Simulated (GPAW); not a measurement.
# SiO2 (P4_2/mnm) in GPAW: a series of runs

One crystal, SiO2, is run at these levels: PBEsol; tasks: relaxation of cell and atoms.

Program: GPAW 26.7.0. These are calculated values, not measurements. Logs are shortened: lines on timing, memory, paths and dates and some standing lists are left out, and cuts for length are marked. The log counts tension as positive stress, the text compression.

### 1 The crystal as given

Symmetry: P4_2/mnm, No. 136, tetragonal system. Conventional cell: a = 4.233 Å, b = 4.233 Å, c = 2.693 Å, α = 90.00°, β = 90.00°, γ = 90.00°. Si (site symmetry mmm) is surrounded by 6 O at 1.78 to 1.84 Å. Around O (site symmetry m2m) lie 3 Si at 1.78 to 1.84 Å.

The cell comes from a database or a generator and needn't be the stable form of this composition.

### 2 Relaxation of cell and atoms, PBEsol

run.py

```python
from ase import Atoms
from ase.filters import FrechetCellFilter
from ase.io import write
from ase.optimize import BFGS
from gpaw import GPAW, PW, setup_paths

setup_paths.insert(0, '.')

atoms = Atoms(['Si', 'Si', 'O', 'O', 'O', 'O'],
              cell=[[4.233169, 0.0, 0.0],
                    [0.0, 4.233169, 0.0],
                    [0.0, 0.0, 2.693495]],
              scaled_positions=[[0.0, 0.0, 0.0],
                                [0.5, 0.5, 0.5],
                                [0.806839, 0.193161, 0.5],
                                [0.306839, 0.306839, 0.0],
                                [0.193161, 0.806839, 0.5],
                                [0.693161, 0.693161, 0.0]],
              pbc=True)

calc = GPAW(mode=PW(800),
            xc='PBEsol',
            kpts={'size': (4, 4, 7), 'gamma': True},
            occupations={'name': 'fermi-dirac', 'width': 0.05},
            nbands=30,
            convergence={'density': 1e-05, 'forces': 0.0001},
            maxiter=150,
            txt='gpaw.txt')
atoms.calc = calc
opt = BFGS(FrechetCellFilter(atoms), trajectory='relax.traj', logfile='-')
done = opt.run(fmax=0.02, steps=60)
calc.write('gs.gpw')
write('result.traj', atoms)
print('Converged:', done)
print('Cell:', atoms.cell.cellpar().round(4))
print('Volume:', round(atoms.get_volume(), 4))
print(atoms.get_scaled_positions().round(5))
```

Potentials or basis: PAW data sets generated in the run's folder for this functional, pw.

Started as:

```sh
$ gpaw-setup -f PBEsol O Si
$ OMP_NUM_THREADS=1 python run.py
```

gpaw.txt:

```text
__  _  _
 | _ |_)|_||  |
 |__||  | ||/\| - 26.7.0

Input parameters:
  mode=PW(ecut=800.0),
  convergence={'density': 1e-05, 'forces': 0.0001},
  kpts=MonkhorstPack(size=(4, 4, 7), gamma=True),
  maxiter=150,
  nbands=30,
  occupations=Occupations(name='fermi-dirac', width=0.05),
  xc=XC(name='PBEsol')

Diagonalizing LCAO Hamiltonian
Converting LCAO to pw mode
    .---------.
   /|         |
  / |O        |
 *  .--Si-----.
 | /      O  /
 |/  O      /
 Si--------*

Atoms  # Å, Bohr magnetons
|   | symbol |        x |        y |        z |    initial magnetic moments |
|---|--------|----------|----------|----------|-----------------------------|
| 0 |     Si | 0.000000 | 0.000000 | 0.000000 | ( 0.0000,  0.0000,  0.0000) |
| 1 |     Si | 2.116585 | 2.116585 | 1.346747 | ( 0.0000,  0.0000,  0.0000) |
| 2 |      O | 3.415486 | 0.817683 | 1.346747 | ( 0.0000,  0.0000,  0.0000) |
| 3 |      O | 1.298901 | 1.298901 | 0.000000 | ( 0.0000,  0.0000,  0.0000) |
| 4 |      O | 0.817683 | 3.415486 | 1.346747 | ( 0.0000,  0.0000,  0.0000) |
| 5 |      O | 2.934268 | 2.934268 | 0.000000 | ( 0.0000,  0.0000,  0.0000) |

Unit cell  # Å
| periodic |        x |        y |        z |  lengths |    angles |
|----------|----------|----------|----------|----------|-----------|
|      yes | 4.233169 | 0.000000 | 0.000000 | 4.233169 | 90.000000 |
|      yes | 0.000000 | 4.233169 | 0.000000 | 4.233169 | 90.000000 |
|      yes | 0.000000 | 0.000000 | 2.693495 | 2.693495 | 90.000000 |

Number of symmetries: 8
Symmetry operations  # r_c * U_cc + t_c -> r_c
|   | kind |            matrix            |
|---|------|------------------------------|
| 0 |  E   |  1, 0, 0,  0, 1, 0,  0, 0, 1 |
| 1 |  σ   |  1, 0, 0,  0, 1, 0,  0, 0,-1 |
| 2 |  σ   |  0, 1, 0,  1, 0, 0,  0, 0, 1 |
| 3 |  C2  |  0, 1, 0,  1, 0, 0,  0, 0,-1 |
| 4 |  σ   |  0,-1, 0, -1, 0, 0,  0, 0, 1 |
| 5 |  C2  |  0,-1, 0, -1, 0, 0,  0, 0,-1 |
| 6 |  C2  | -1, 0, 0,  0,-1, 0,  0, 0, 1 |
| 7 |  i   | -1, 0, 0,  0,-1, 0,  0, 0,-1 |
[... 215 lines left out ...]
           O
              Si
                O
           O
       Si

Atoms  # Å, Bohr magnetons
|   | symbol |         x |        y |        z |    initial magnetic moments |
|---|--------|-----------|----------|----------|-----------------------------|
| 0 |     Si | -0.000000 | 0.000000 | 0.000000 | ( 0.0000,  0.0000,  0.0000) |
| 1 |     Si |  2.115795 | 2.115795 | 1.346394 | ( 0.0000,  0.0000,  0.0000) |
| 2 |      O |  3.413608 | 0.817981 | 1.346394 | ( 0.0000,  0.0000,  0.0000) |
| 3 |      O |  1.297814 | 1.297814 | 0.000000 | ( 0.0000,  0.0000,  0.0000) |
| 4 |      O |  0.817981 | 3.413608 | 1.346394 | ( 0.0000,  0.0000,  0.0000) |
| 5 |      O |  2.933775 | 2.933775 | 0.000000 | ( 0.0000,  0.0000,  0.0000) |

Unit cell  # Å
| periodic |         x |         y |        z |  lengths |    angles |
|----------|-----------|-----------|----------|----------|-----------|
|      yes |  4.231589 | -0.000000 | 0.000000 | 4.231589 | 90.000000 |
|      yes | -0.000000 |  4.231589 | 0.000000 | 4.231589 | 90.000000 |
|      yes |  0.000000 |  0.000000 | 2.692787 | 2.692787 | 90.000000 |

Number of symmetries: 8
Symmetry operations  # r_c * U_cc + t_c -> r_c
|   | kind |            matrix            |
|---|------|------------------------------|
| 0 |  E   |  1, 0, 0,  0, 1, 0,  0, 0, 1 |
| 1 |  σ   |  1, 0, 0,  0, 1, 0,  0, 0,-1 |
| 2 |  σ   |  0, 1, 0,  1, 0, 0,  0, 0, 1 |
| 3 |  C2  |  0, 1, 0,  1, 0, 0,  0, 0,-1 |
| 4 |  σ   |  0,-1, 0, -1, 0, 0,  0, 0, 1 |
| 5 |  C2  |  0,-1, 0, -1, 0, 0,  0, 0,-1 |
| 6 |  C2  | -1, 0, 0,  0,-1, 0,  0, 0, 1 |
| 7 |  i   | -1, 0, 0,  0,-1, 0,  0, 0,-1 |
[... 187 lines left out ...]
Gap: 5.027 eV
Transition (v -> c):
  (s=0, k=0, n=15, [0.00, 0.00, 0.00]) -> (s=0, k=0, n=16, [0.00, 0.00, 0.00])
No difference between direct/indirect transitions

Stress tensor  # eV/Ang^3
|         x |         y |        z |
[... 519 lines left out ...]
| 0 |     Si | -0.000000 | -0.000000 | -0.000000 | ( 0.0000,  0.0000,  0.0000) |
| 1 |     Si |  2.106864 |  2.106864 |  1.343631 | ( 0.0000,  0.0000,  0.0000) |
| 2 |      O |  3.396593 |  0.817135 |  1.343631 | ( 0.0000,  0.0000,  0.0000) |
| 3 |      O |  1.289729 |  1.289729 | -0.000000 | ( 0.0000,  0.0000,  0.0000) |
| 4 |      O |  0.817135 |  3.396593 |  1.343631 | ( 0.0000,  0.0000,  0.0000) |
| 5 |      O |  2.923999 |  2.923999 |  0.000000 | ( 0.0000,  0.0000,  0.0000) |

Unit cell  # Å
| periodic |         x |        y |        z |  lengths |    angles |
|----------|-----------|----------|----------|----------|-----------|
|      yes |  4.213728 | 0.000000 | 0.000000 | 4.213728 | 90.000000 |
|      yes |  0.000000 | 4.213728 | 0.000000 | 4.213728 | 90.000000 |
|      yes | -0.000000 | 0.000000 | 2.687262 | 2.687262 | 89.999999 |

Number of symmetries: 8
Symmetry operations  # r_c * U_cc + t_c -> r_c
|   | kind |            matrix            |
|---|------|------------------------------|
| 0 |  E   |  1, 0, 0,  0, 1, 0,  0, 0, 1 |
| 1 |  σ   |  1, 0, 0,  0, 1, 0,  0, 0,-1 |
| 2 |  σ   |  0, 1, 0,  1, 0, 0,  0, 0, 1 |
| 3 |  C2  |  0, 1, 0,  1, 0, 0,  0, 0,-1 |
| 4 |  σ   |  0,-1, 0, -1, 0, 0,  0, 0, 1 |
| 5 |  C2  |  0,-1, 0, -1, 0, 0,  0, 0,-1 |
| 6 |  C2  | -1, 0, 0,  0,-1, 0,  0, 0, 1 |
| 7 |  i   | -1, 0, 0,  0,-1, 0,  0, 0,-1 |
[... 218 lines left out ...]
Atoms  # Å, Bohr magnetons
|   | symbol |         x |         y |         z |    initial magnetic moments |
|---|--------|-----------|-----------|-----------|-----------------------------|
| 0 |     Si | -0.000000 | -0.000000 | -0.000000 | ( 0.0000,  0.0000,  0.0000) |
| 1 |     Si |  2.106604 |  2.106604 |  1.343851 | ( 0.0000,  0.0000,  0.0000) |
| 2 |      O |  3.396255 |  0.816953 |  1.343851 | ( 0.0000,  0.0000,  0.0000) |
| 3 |      O |  1.289650 |  1.289650 | -0.000000 | ( 0.0000,  0.0000,  0.0000) |
| 4 |      O |  0.816953 |  3.396255 |  1.343851 | ( 0.0000,  0.0000,  0.0000) |
| 5 |      O |  2.923558 |  2.923558 | -0.000000 | ( 0.0000,  0.0000,  0.0000) |

Unit cell  # Å
| periodic |         x |        y |         z |  lengths |    angles |
|----------|-----------|----------|-----------|----------|-----------|
|      yes |  4.213208 | 0.000000 | -0.000000 | 4.213208 | 90.000000 |
|      yes |  0.000000 | 4.213208 | -0.000000 | 4.213208 | 90.000000 |
|      yes | -0.000000 | 0.000000 |  2.687701 | 2.687701 | 89.999999 |

Number of symmetries: 8
Symmetry operations  # r_c * U_cc + t_c -> r_c
|   | kind |            matrix            |
|---|------|------------------------------|
| 0 |  E   |  1, 0, 0,  0, 1, 0,  0, 0, 1 |
| 1 |  σ   |  1, 0, 0,  0, 1, 0,  0, 0,-1 |
| 2 |  σ   |  0, 1, 0,  1, 0, 0,  0, 0, 1 |
| 3 |  C2  |  0, 1, 0,  1, 0, 0,  0, 0,-1 |
| 4 |  σ   |  0,-1, 0, -1, 0, 0,  0, 0, 1 |
| 5 |  C2  |  0,-1, 0, -1, 0, 0,  0, 0,-1 |
| 6 |  C2  | -1, 0, 0,  0,-1, 0,  0, 0, 1 |
| 7 |  i   | -1, 0, 0,  0,-1, 0,  0, 0,-1 |
[... 133 lines left out ...]
SCF iterations
|iter     | |      energy | eigst |  dens |force |
|---------|-|-------------|-------|-------|------|
|iter:   1| |  -49.499174 | -4.57 |       |      |
|iter:   2| |  -49.499199 | -7.49c| -3.15 |      |
|iter:   3| |  -49.499428c| -6.18 | -3.17 |      |
|iter:   4| |  -49.499443c| -8.05c| -3.79 |      |
|iter:   5| |  -49.499446c| -8.82c| -4.21 |      |
|iter:   6| |  -49.499446c| -8.67c| -4.97 |      |
|iter:   7| |  -49.499446c| -9.43c| -5.55c|      |
|iter:   8| |  -49.499446c|-10.88c| -6.69c|-4.79c|
[... 67 lines left out ...]
            O
              Si
                O
           O
       Si

Atoms  # Å, Bohr magnetons
|   | symbol |         x |        y |         z |    initial magnetic moments |
|---|--------|-----------|----------|-----------|-----------------------------|
| 0 |     Si | -0.000000 | 0.000000 | -0.000000 | ( 0.0000,  0.0000,  0.0000) |
| 1 |     Si |  2.105110 | 2.105110 |  1.345533 | ( 0.0000,  0.0000,  0.0000) |
| 2 |      O |  3.393820 | 0.816399 |  1.345533 | ( 0.0000,  0.0000,  0.0000) |
| 3 |      O |  1.288711 | 1.288711 |  0.000000 | ( 0.0000,  0.0000,  0.0000) |
| 4 |      O |  0.816399 | 3.393820 |  1.345533 | ( 0.0000,  0.0000,  0.0000) |
| 5 |      O |  2.921508 | 2.921508 |  0.000000 | ( 0.0000,  0.0000,  0.0000) |

Unit cell  # Å
| periodic |         x |         y |         z |  lengths |    angles |
|----------|-----------|-----------|-----------|----------|-----------|
|      yes |  4.210219 | -0.000000 | -0.000000 | 4.210219 | 90.000000 |
|      yes | -0.000000 |  4.210219 |  0.000000 | 4.210219 | 90.000000 |
|      yes | -0.000000 |  0.000000 |  2.691067 | 2.691067 | 90.000002 |

Number of symmetries: 8
Symmetry operations  # r_c * U_cc + t_c -> r_c
|   | kind |            matrix            |
|---|------|------------------------------|
| 0 |  E   |  1, 0, 0,  0, 1, 0,  0, 0, 1 |
| 1 |  σ   |  1, 0, 0,  0, 1, 0,  0, 0,-1 |
| 2 |  σ   |  0, 1, 0,  1, 0, 0,  0, 0, 1 |
| 3 |  C2  |  0, 1, 0,  1, 0, 0,  0, 0,-1 |
| 4 |  σ   |  0,-1, 0, -1, 0, 0,  0, 0, 1 |
| 5 |  C2  |  0,-1, 0, -1, 0, 0,  0, 0,-1 |
| 6 |  C2  | -1, 0, 0,  0,-1, 0,  0, 0, 1 |
| 7 |  i   | -1, 0, 0,  0,-1, 0,  0, 0,-1 |
[... 211 lines left out ...]
            O
              Si
                O
           O
       Si

Atoms  # Å, Bohr magnetons
|   | symbol |         x |        y |         z |    initial magnetic moments |
|---|--------|-----------|----------|-----------|-----------------------------|
| 0 |     Si | -0.000000 | 0.000000 | -0.000000 | ( 0.0000,  0.0000,  0.0000) |
| 1 |     Si |  2.104644 | 2.104644 |  1.346285 | ( 0.0000,  0.0000,  0.0000) |
| 2 |      O |  3.392721 | 0.816568 |  1.346285 | ( 0.0000,  0.0000,  0.0000) |
| 3 |      O |  1.288077 | 1.288077 |  0.000000 | ( 0.0000,  0.0000,  0.0000) |
| 4 |      O |  0.816568 | 3.392721 |  1.346285 | ( 0.0000,  0.0000,  0.0000) |
| 5 |      O |  2.921211 | 2.921211 |  0.000000 | ( 0.0000,  0.0000,  0.0000) |

Unit cell  # Å
| periodic |         x |         y |         z |  lengths |    angles |
|----------|-----------|-----------|-----------|----------|-----------|
|      yes |  4.209288 | -0.000000 | -0.000000 | 4.209288 | 90.000000 |
|      yes | -0.000000 |  4.209288 |  0.000000 | 4.209288 | 90.000000 |
|      yes | -0.000000 |  0.000000 |  2.692570 | 2.692570 | 90.000002 |

Number of symmetries: 8
Symmetry operations  # r_c * U_cc + t_c -> r_c
|   | kind |            matrix            |
|---|------|------------------------------|
| 0 |  E   |  1, 0, 0,  0, 1, 0,  0, 0, 1 |
| 1 |  σ   |  1, 0, 0,  0, 1, 0,  0, 0,-1 |
| 2 |  σ   |  0, 1, 0,  1, 0, 0,  0, 0, 1 |
| 3 |  C2  |  0, 1, 0,  1, 0, 0,  0, 0,-1 |
| 4 |  σ   |  0,-1, 0, -1, 0, 0,  0, 0, 1 |
| 5 |  C2  |  0,-1, 0, -1, 0, 0,  0, 0,-1 |
| 6 |  C2  | -1, 0, 0,  0,-1, 0,  0, 0, 1 |
| 7 |  i   | -1, 0, 0,  0,-1, 0,  0, 0,-1 |
[... 200 lines left out ...]
Forces  # eV/Ang
|        x |        y |        z |
|----------|----------|----------|
|  0.00000 |  0.00000 |  0.00000 |  # Si   0
|  0.00000 |  0.00000 |  0.00000 |  # Si   1
| -0.00957 |  0.00957 |  0.00000 |  # O    2
| -0.00961 | -0.00961 | -0.00000 |  # O    3
|  0.00957 | -0.00957 | -0.00000 |  # O    4
|  0.00961 |  0.00961 |  0.00000 |  # O    5

# Writing to gs.gpw (mode='')
```

Wall time 2.1 min (1 thread of Intel Xeon 6975P-C (Granite Rapids), shared host); peak memory 0.28 GiB.

Results:

```yaml
Free_energy: -49.4997 eV
Relaxed_volume: 7.95 Å³/atom
Relaxed_cell: a = 4.209 Å, b = 4.209 Å, c = 2.693 Å, α = 90.00°, β = 90.00°, γ = 90.00°
Space_group_after_relaxing_to_0.05_Å: P4_2/mnm (No. 136)
Energy_gained_by_relaxing: 0.9 meV/atom
Ionic_steps: 8
Pressure_after_relaxing: 0.1 GPa
Largest_force_after_relaxing: 0.014 eV/Å
Band_gap_on_the_k_mesh: 5.17 eV, direct
```

Forces on the atoms (eV/Å):
```
Si   0.000  0.000  0.000
Si   0.000  0.000  0.000
O   -0.010  0.010  0.000
O   -0.010 -0.010  0.000
O    0.010 -0.010  0.000
O    0.010  0.010  0.000
```

Step by step:
| step | energy change (eV) | largest force (eV/Å) | pressure (GPa) | volume (Å³) |
| --- | --- | --- | --- | --- |
| 1 | 0.0000 | 0.0597 | -2.81 | 48.27 |
| 2 | -0.0010 | 0.0409 | -2.59 | 48.22 |
| 3 | -0.0043 | 0.0651 | -0.54 | 47.81 |
| 4 | -0.0046 | 0.0441 | -0.23 | 47.77 |
| 5 | -0.0048 | 0.0096 | 0.24 | 47.71 |
| 6 | -0.0048 | 0.0153 | 0.26 | 47.71 |
| 7 | -0.0051 | 0.0259 | 0.21 | 47.70 |
| 8 | -0.0051 | 0.0136 | 0.10 | 47.71 |

Final structure:
```
Si O
1.0
     4.20929    0.00000    0.00000
     0.00000    4.20929    0.00000
     0.00000    0.00000    2.69257
Si O
2 4
Direct
  0.00000 0.00000 0.00000
  0.50000 0.50000 0.50000
  0.80601 0.19399 0.50000
  0.30601 0.30601 0.00000
  0.19399 0.80601 0.50000
  0.69399 0.69399 0.00000
```

Caveat: the real-space grid changes only in steps as the cell moves.

(Continued in part 2 of 4.)
